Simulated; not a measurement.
# FeGe2 (I4/mcm): further runs

Runs on FeGe2. Level: PBEsol. Tasks: band structure.

Program: an electronic-structure code. These are calculated values, not measurements. Logs are shortened: lines on timing, memory, paths and dates and some standing lists are left out, and cuts for length are marked.

## (1) Starting point

It takes space group I4/mcm (No. 140, tetragonal). The conventional cell has a = 5.919 Å, b = 5.919 Å, c = 4.903 Å, α = 90.00°, β = 90.00°, γ = 90.00°. Around Ge (site symmetry m2m) lie 4 Fe at 2.55 Å and 3 Ge at 2.59 to 2.92 Å. Fe (site symmetry 422) is surrounded by 2 Fe at 2.45 Å and 8 Ge at 2.55 Å.

The cell is a database's computed one.

## (2) Band structure, PBEsol, collinear spin, ferromagnetic start

File input.yaml:

```yaml
crystal:
  lattice:
    - [-2.9595565636, 2.9595565636, 2.45140301]
    - [2.9595565636, -2.9595565636, 2.45140301]
    - [2.9595565636, 2.9595565636, -2.45140301]
  atoms:
    - { symbol: Ge, position: [0.84510739, 0.34510739, 0.19021478] }
    - { symbol: Ge, position: [0.65489261, 0.84510739, 0.5] }
    - { symbol: Ge, position: [0.34510739, 0.15489261, 0.5] }
    - { symbol: Ge, position: [0.15489261, 0.65489261, 0.80978522] }
    - { symbol: Fe, position: [0.25, 0.25, 0.0], spin: 3.0 }
    - { symbol: Fe, position: [0.75, 0.75, 0.0], spin: 3.0 }
hamiltonian:
  xc: pbesol
  pseudopotentials: { kind: paw }
magnetization:
  spin_polarized: true
kpoints:
  mp_grid: { grid: [7, 7, 7] }
  band_path:
    path:
      - [[0.0, 0.0, 0.0], [0.0, 0.0, 0.5], [-0.5, 0.5, 0.5], [0.0, 0.0, 0.0], [0.4215205455, 0.4215205455, -0.4215205455], [0.25, 0.25, 0.25], [0.0, 0.5, 0.0], [-0.4215205455, 0.5784794545, 0.4215205455], [-0.5, 0.5, 0.5]]
      - [[0.0, 0.0, 0.5], [0.25, 0.25, 0.25]]
    npoints: 14
scf:
  occupations: { method: fermi_dirac, width: 0.05 }
  n_extra_bands: 15
output:
  forces: true
  stress: true
  eigenvalues: true
  fatbands: true
```

Potentials or basis: built-in PAW.

On the command line:

```
$ dft run input.yaml --threads 2 --pin off --max-ram 5632MiB --backend cpu --events-out ev --progress --plain --runs-dir out
```

Output:

```text
Warning: RAYON_NUM_THREADS=2 ignored (pool sized by the plan → 2); use --threads N
scf.n_extra_bands = 15 over 44 filled bands (N_el = 88.0): the run solves 59 bands
Engine: dft, x86_64-unknown-linux-gnu
Pseudopotentials: kind: paw
Pseudopotential: Ge, paw, valence charge 14, recommended cutoff 420 eV (normal), Ge.paw
Pseudopotential: Fe, paw, valence charge 16, recommended cutoff 420 eV (normal), Fe.paw
Functional definition: PBEsol
  exchange = pbesol_x
  correlation = pbesol_c
Crystal: 6 atoms, lattice volume = 85.887 Å³
Basis set: ecut = 420 eV, 1657 PW (Γ), exchange–correlation on 72×72×72 points (8 copies of the dense FFT grid, shifted against one another)
Bands: 59, of which v1, the nominal top of the filled ones, is band 44 counted from 1 (43 counted from 0)
Symmetry: 16 space group operations
Space group: I4/mcm (ITA 140), of the structure as read, at distance tolerance 4.4e-5 Å
Magnetic group: BNS 140.541 (UNI 1201), of the structure as read, at distance tolerance 4.4e-5 Å
k-points: 40 of 343
Non-local potential: Ge, projectors of the file, l = 0: 2, l = 1: 2, l = 2: 3, l = 3: 1
Non-local potential: Fe, projectors of the file, l = 0: 3, l = 1: 2, l = 2: 3, l = 3: 1
PAW form: soft (Blöchl's): semilocal exchange-correlation on the pseudo side does not see the compensation charge
PAW frozen core: Ge, regenerated for the run's functional, and the local potential with it (the file was generated under x = pbe(κ = 0.804, μ = 0.2195149727645171), c = pbe(β = 0.06672455060314922))
PAW frozen core: Fe, regenerated for the run's functional, and the local potential with it (the file was generated under x = pbe(κ = 0.804, μ = 0.2195149727645171), c = pbe(β = 0.06672455060314922))
PAW one-centre angular grid: Ge, 590 points (default); XC on 64 Gauss nodes
PAW one-centre angular grid: Fe, 590 points (default); XC on 64 Gauss nodes
Initial density: superposition of atomic densities (chi_scale 0.1, normalization cell)
Starting moments: Σ|m| = 6 μB on 2 of 6 sites
Initial wavefunctions: pseudopotential atomic-orbital guess
Functional: x = pbesol(κ = 0.804, μ = 0.12345679012345678), c = pbesol(β = 0.046)
iter 1 solved again at ethr=2.35e-3 eV; its pass at ethr=3.10e-3 eV (dr2=2.07e0 eV) is discarded
SCF iter   1: F=—  HF=-25911.647257 eV  |F-HF|=—  |Δ(HF+E_count)|=         —  Δρ=9.09e-2 (↑9.09e-2 ↓5.73e-2)  dr2=2.08e0  dr2_m=3.90e0  M=2.920 μB ∫|m|=3.599 μB  β_m=0.30  ethr=2.35e-3  ⟨swp⟩=1.6  Hψ=20515  notcnv=0
Mixer restart at iter 1: flushing history
preconditioner: auto → Kerker (q_TF=auto, 2.739 Å⁻¹)  [metal: Δε(μ)=0.013 eV  Ē_g=20.055 eV  σ=0.050 eV  W_gap=0.07  n_scr=34 (ndim 8)  ℏωp=34.0 eV  f_vac=0.000  D(μ)=3.11/eV (n_scr^D=16)]
spin=Collinear: Kerker preconditioning applied to the charge; magnetization (m = ρ↑ − ρ↓) channel mixes plain (no charge-response kernel on spin).
SCF iter   2: F=—  HF=-25911.136138 eV  |F-HF|=—  |Δ(HF+E_count)|=   5.11e-1  Δρ=5.62e-2 (↑5.04e-2 ↓5.62e-2)  dr2=1.62e0  dr2_m=2.04e0  M=2.828 μB ∫|m|=3.506 μB  β_m=0.59  ethr=2.35e-3  ⟨swp⟩=2.0  Hψ=6047  notcnv=0
SCF iter   3: F=—  HF=-25912.781585 eV  |F-HF|=—  |Δ(HF+E_count)|=    1.65e0  Δρ=3.17e-2 (↑3.17e-2 ↓2.88e-2)  dr2=9.06e-1  dr2_m=6.16e-1  M=2.437 μB ∫|m|=3.052 μB  β_m=0.80  ethr=1.84e-3  ⟨swp⟩=2.6  Hψ=7453  notcnv=0  defer=321
SCF iter   4: F=—  HF=-25912.537314 eV  |F-HF|=—  |Δ(HF+E_count)|=   2.44e-1  Δρ=1.08e-2 (↑1.08e-2 ↓5.31e-3)  dr2=3.77e-1  dr2_m=1.00e-2  M=2.192 μB ∫|m|=2.731 μB  β_m=0.77  ethr=1.03e-3  ⟨swp⟩=2.4  Hψ=6943  notcnv=0  defer=415
SCF iter   5: F=—  HF=-25912.503959 eV  |F-HF|=—  |Δ(HF+E_count)|=   3.34e-2  Δρ=1.29e-2 (↑3.58e-3 ↓1.29e-2)  dr2=1.69e-1  dr2_m=2.06e-2  M=2.308 μB ∫|m|=2.840 μB  β_m=0.88  ethr=4.28e-4  ⟨swp⟩=2.5  Hψ=7758  notcnv=0  defer=396
SCF iter   6: F=—  HF=-25912.564226 eV  |F-HF|=—  |Δ(HF+E_count)|=   6.03e-2  Δρ=6.45e-3 (↑2.44e-3 ↓6.45e-3)  dr2=5.09e-2  dr2_m=3.87e-3  M=2.356 μB ∫|m|=2.916 μB  β_m=0.94  ethr=1.92e-4  ⟨swp⟩=2.8  Hψ=8405  notcnv=0  defer=393
SCF iter   7: F=—  HF=-25912.575264 eV  |F-HF|=—  |Δ(HF+E_count)|=   1.10e-2  Δρ=3.21e-3 (↑1.66e-3 ↓3.21e-3)  dr2=2.17e-2  dr2_m=5.26e-4  M=2.388 μB ∫|m|=2.974 μB  β_m=0.89  ethr=5.79e-5  ⟨swp⟩=2.0  Hψ=9059  notcnv=0  defer=383
SCF iter   8: F=—  HF=-25912.572615 eV  |F-HF|=—  |Δ(HF+E_count)|=   2.65e-3  Δρ=1.05e-3 (↑6.34e-4 ↓1.05e-3)  dr2=2.67e-3  dr2_m=3.64e-5  M=2.392 μB ∫|m|=2.976 μB  β_m=0.95  ethr=2.46e-5  ⟨swp⟩=1.7  Hψ=5335  notcnv=0  defer=374
SCF iter   9: F=—  HF=-25912.572338 eV  |F-HF|=—  |Δ(HF+E_count)|=   2.77e-4  Δρ=4.27e-4 (↑2.47e-4 ↓4.27e-4)  dr2=4.54e-4  dr2_m=6.92e-6  M=2.392 μB ∫|m|=2.976 μB  β_m=0.97  ethr=3.04e-6  ⟨swp⟩=1.1  Hψ=4736  notcnv=0  defer=375
SCF iter  10: F=—  HF=-25912.572288 eV  |F-HF|=—  |Δ(HF+E_count)|=   5.00e-5  Δρ=3.70e-5 (↑3.61e-5 ↓3.70e-5)  dr2=4.82e-6  dr2_m=4.00e-9  M=2.393 μB ∫|m|=2.977 μB  β_m=0.99  ethr=5.16e-7  ⟨swp⟩=1.8  Hψ=4972  notcnv=0  defer=375
SCF iter  11: F=—  HF=-25912.572287 eV  |F-HF|=—  |Δ(HF+E_count)|=   9.36e-7  Δρ=7.05e-6 (↑7.05e-6 ↓3.44e-6)  dr2=1.39e-8  dr2_m=1.89e-8  M=2.393 μB ∫|m|=2.977 μB  β_m=0.99  ethr=5.48e-9  ⟨swp⟩=2.0  Hψ=5327  notcnv=0  defer=375
SCF iter  12: F=—  HF=-25912.572287 eV  |F-HF|=—  |Δ(HF+E_count)|=   1.19e-8  Δρ=2.63e-6 (↑2.63e-6 ↓6.60e-7)  dr2=2.77e-9  dr2_m=1.74e-9  M=2.394 μB ∫|m|=2.977 μB  β_m=0.83  ethr=1.58e-11  ⟨swp⟩=2.0  Hψ=8318  notcnv=0  defer=375
SCF iter  13: F=-25912.572287 eV  HF=-25912.572287 eV  |F-HF|=4.07e-10  |Δ(HF+E_count)|=   3.00e-9  Δρ=5.24e-7 (↑5.24e-7 ↓1.62e-7)  dr2=2.91e-10  dr2_m=3.21e-11  M=2.394 μB ∫|m|=2.977 μB  ethr=3.15e-12  ⟨swp⟩=6.6  Hψ=18390  notcnv=0
SCF 1 converged in 13 iterations: F = -25912.572287 eV  dr2 = 2.91e-10
NSCF: frozen V_eff on 128 k-points
SCF converged after 13 iterations
Magnetization: 2.3935 μB (45.1968 up, 42.8032 down)
Absolute magnetization: 2.9793 μB (∫|ρ↑−ρ↓|, with the PAW one-centre terms)
Spin contamination: 0.1077 ħ² per cell (⟨S²⟩ above its minimum at these occupations)
Per-site moments (μB) at R_I (Å): [(-0.03843989878269966, 1.0529388951644538), (-0.038439898782699336, 1.0529388951644538), (-0.038439898782698934, 1.0529388951644538), (-0.03843989878269935, 1.0529388951644536), (1.3156953177780155, 1.011203741625), (1.3156953177780155, 1.011203741625)]
Free energy (F): -25912.572287 eV
Harris-Foulkes:  -25912.572287 eV  (|F-HF|=4.07e-10)
Internal energy: -25912.548789 eV  (E = F + TS)
E sigma→0 (E₀):  -25912.560538 eV
Entropy (-TS):   -0.023498 eV (-3.916 meV/atom)
Fermi energy:    14.987987 eV
--- Per-component energies (eV) ---
  E_band       = -780.967190
  E_kinetic    = 1157.413962
  E_local      = -12709.435152  (includes V_loc(G=0)·N_el)
  E_nonlocal   = 2115.185319
  E_hartree    = 5533.110166
  E_xc         = -538.619717
  E_vxc        = -567.750704  (∫ρ·V_xc dr)
  E_paw        = -10583.411726  (= ΣΔE_a)
  E_vpaw       = -1842.604662  (= ΣTr[D̂ρ^β])
  E_aug_tail   = 0.002530  (compensation charges beyond the density's cutoff)
  E_ewald      = -10890.824319
  E_core_change = 4.030148  (= ΣΔE_core)
  E_smearing   = -0.023498  (= −TS)
  E_closure    = -0.000000  (closes the sum)
  Σ components = -25912.572287   (vs F -25912.572287, Δ=0.00e0)
--- Forces (eV/Å), atoms counted from 1 ---
  atom   1  Ge    -0.10846570    -0.10846570     0.00000000
  atom   2  Ge    -0.10846570     0.10846570     0.00000000
  atom   3  Ge     0.10846570    -0.10846570     0.00000000
  atom   4  Ge     0.10846570     0.10846570    -0.00000000
  atom   5  Fe     0.00000000     0.00000000     0.00000000
  atom   6  Fe     0.00000000     0.00000000     0.00000000
  max |Σ_I F_I| component: 5.55e-17 eV/Å
--- Stress (GPa, compression-positive) ---
       -6.133079       0.000000       0.000000
        0.000000      -6.133079       0.000000
        0.000000       0.000000      -4.068136
  P = ⅓ Tr σ = -5.4448 GPa (-54.448 kbar)
--- Band table (eV; the first three rows and the last of 80) ---
  k-point 0 ↑: bands = ["-72.3954", "-72.3585", "-38.9775", "-38.6783", "-38.4889", "-38.4889", "-38.4561", "-38.4561", "-9.7210", "-9.7061", "-9.7006", "-9.6857", "-9.6718", "-9.6718", "-9.6664", "-9.6664", "-9.6411", "-9.6256", "-9.6164", "-9.6164", "-9.6143", "-9.5975", "-9.5918", "-9.5918", "-9.5876", "-9.5507", "-9.5507", "-9.5502", "1.4503", "7.5431", "8.5238", "8.5238", "10.7273", "10.7273", "10.9494", "11.0199", "11.6164", "12.2744", "12.5647", "12.5647", "12.7398", "13.0725", "13.5027", "13.7356", "13.9228", "13.9228", "15.1245", "15.1245", "15.3807", "15.4766", "19.3477", "20.2780", "20.2780", "20.3055", "21.8476", "23.3826", "26.1945", "26.1945", "28.7909"]
  k-point 1 ↑: bands = ["-72.3954", "-72.3585", "-38.9775", "-38.6783", "-38.4890", "-38.4888", "-38.4561", "-38.4560", "-9.7248", "-9.7109", "-9.7106", "-9.6826", "-9.6706", "-9.6688", "-9.6668", "-9.6594", "-9.6352", "-9.6228", "-9.6227", "-9.6213", "-9.6044", "-9.5954", "-9.5947", "-9.5943", "-9.5864", "-9.5603", "-9.5495", "-9.5416", "1.6222", "7.0582", "8.1098", "8.5881", "10.1666", "10.7662", "11.3032", "11.4530", "11.6706", "11.9394", "12.3480", "12.5776", "12.7699", "13.2046", "13.5469", "13.9051", "13.9141", "14.4859", "15.0801", "15.7618", "15.8108", "15.8254", "18.6575", "19.2486", "19.5188", "21.9328", "23.0840", "23.1629", "24.9083", "26.0633", "27.6244"]
  k-point 2 ↑: bands = ["-72.3954", "-72.3585", "-38.9776", "-38.6783", "-38.4893", "-38.4888", "-38.4561", "-38.4559", "-9.7352", "-9.7256", "-9.7135", "-9.6749", "-9.6698", "-9.6671", "-9.6626", "-9.6504", "-9.6340", "-9.6316", "-9.6286", "-9.6100", "-9.6024", "-9.5993", "-9.5915", "-9.5903", "-9.5834", "-9.5666", "-9.5459", "-9.5383", "2.1273", "5.7517", "7.6660", "8.7526", "10.3467", "10.8577", "10.8590", "11.2421", "11.8245", "11.8341", "12.3212", "12.5635", "12.9924", "13.2209", "13.5455", "13.8679", "13.9180", "15.4496", "15.5194", "16.3522", "16.9711", "16.9855", "18.0665", "18.8151", "20.1349", "21.6035", "22.2172", "22.3619", "25.7979", "26.1076", "26.7512"]
  k-point 39 ↓: bands = ["-70.8933", "-70.8548", "-37.3001", "-37.1346", "-37.1346", "-37.0992", "-37.0992", "-36.9789", "-9.7524", "-9.7497", "-9.7456", "-9.7033", "-9.6654", "-9.6626", "-9.6538", "-9.6529", "-9.6457", "-9.6379", "-9.6372", "-9.6090", "-9.6035", "-9.6017", "-9.5940", "-9.5930", "-9.5897", "-9.5816", "-9.5558", "-9.5552", "4.2336", "5.3791", "5.7817", "6.8433", "8.5755", "8.7080", "11.6084", "11.8221", "12.9146", "12.9517", "13.6523", "14.3510", "14.3740", "15.2409", "15.5156", "15.5227", "15.7617", "16.1446", "17.1928", "17.8102", "18.7326", "18.9959", "19.3185", "20.1045", "20.5763", "21.4311", "22.3093", "24.2591", "24.4424", "25.0859", "25.2820"]
```

Wall time 36 s (2 threads of Intel Xeon Platinum 8259CL at 2.50GHz (Skylake/Cascade Lake), shared host); peak memory 0.85 GiB.

Results:

* Free energy: -25912.5723 eV
* Pressure: -5.4 GPa
* Largest force: 0.153 eV/Å
* Band gap on the k mesh: none (metal or under the smearing width)
* Net moment: 2.39 μB per cell
* Absolute moment: 2.98 μB per cell
* Site moments: Ge -0.04; Fe +1.32 μB

Forces on the atoms (eV/Å):
```
Ge  -0.108 -0.108  0.000
Ge  -0.108  0.108  0.000
Ge   0.108 -0.108  0.000
Ge   0.108  0.108  0.000
Fe   0.000  0.000  0.000
Fe   0.000  0.000  0.000
```

Levels at the corners of the path, in eV from the Fermi level:
Spin up:
| point | band 42 | band 43 | band 44 | band 45 | band 46 | band 47 | band 48 | band 49 |
| --- | --- | --- | --- | --- | --- | --- | --- | --- |
| Γ | -1.92 | -1.49 | -1.25 | -1.07 | -1.07 | 0.14 | 0.14 | 0.39 |
| X | -1.88 | -1.45 | -1.15 | -1.07 | 0.72 | 1.21 | 1.33 | 2.67 |
| M | -1.15 | -1.15 | 0.03 | 0.44 | 1.23 | 2.66 | 2.66 | 3.03 |
| Γ | -1.92 | -1.49 | -1.25 | -1.07 | -1.07 | 0.14 | 0.14 | 0.39 |
| Z | -1.24 | -1.24 | 0.19 | 0.34 | 0.70 | 1.26 | 1.26 | 3.78 |
| P | -1.93 | -1.16 | -1.16 | 0.81 | 0.81 | 1.24 | 1.24 | 3.03 |
| N | -1.59 | -1.18 | -1.18 | 0.19 | 0.19 | 1.88 | 1.88 | 3.20 |
| Z1 | -1.24 | -1.24 | 0.19 | 0.34 | 0.70 | 1.26 | 1.26 | 3.78 |
| M | -1.15 | -1.15 | 0.03 | 0.44 | 1.23 | 2.66 | 2.66 | 3.03 |
| X | -1.88 | -1.45 | -1.15 | -1.07 | 0.72 | 1.21 | 1.33 | 2.67 |
| P | -1.93 | -1.16 | -1.16 | 0.81 | 0.81 | 1.24 | 1.24 | 3.03 |
Spin down:
```csv
point,band 39,band 40,band 41,band 42,band 43,band 44,band 45,band 46,band 47,band 48
Γ,-2.43,-2.03,-1.88,-1.79,-0.50,-0.40,0.65,0.65,1.09,1.23
X,-2.12,-1.86,-1.14,-1.06,-0.44,0.53,0.66,1.42,1.79,2.10
M,-1.30,-0.64,-0.54,0.13,0.53,0.53,1.24,1.38,2.70,2.70
Γ,-2.43,-2.03,-1.88,-1.79,-0.50,-0.40,0.65,0.65,1.09,1.23
Z,-1.28,-0.61,-0.47,0.40,0.40,0.55,0.69,1.27,1.66,1.66
P,-1.94,-1.94,-1.03,-1.03,-0.40,-0.40,1.46,1.46,2.05,2.05
N,-1.57,-1.57,-0.68,-0.68,0.08,0.08,0.87,0.87,2.21,2.21
Z1,-1.28,-0.61,-0.47,0.40,0.40,0.55,0.69,1.27,1.66,1.66
M,-1.30,-0.64,-0.54,0.13,0.53,0.53,1.24,1.38,2.70,2.70
X,-2.12,-1.86,-1.14,-1.06,-0.44,0.53,0.66,1.42,1.79,2.10
P,-1.94,-1.94,-1.03,-1.03,-0.40,-0.40,1.46,1.46,2.05,2.05
```

Caveat: the PAW data sets come from PBE, with cores solved anew for the run's functional, which leaves a small shift of forces and pressure.

(Part 1 of 2 ends here.)
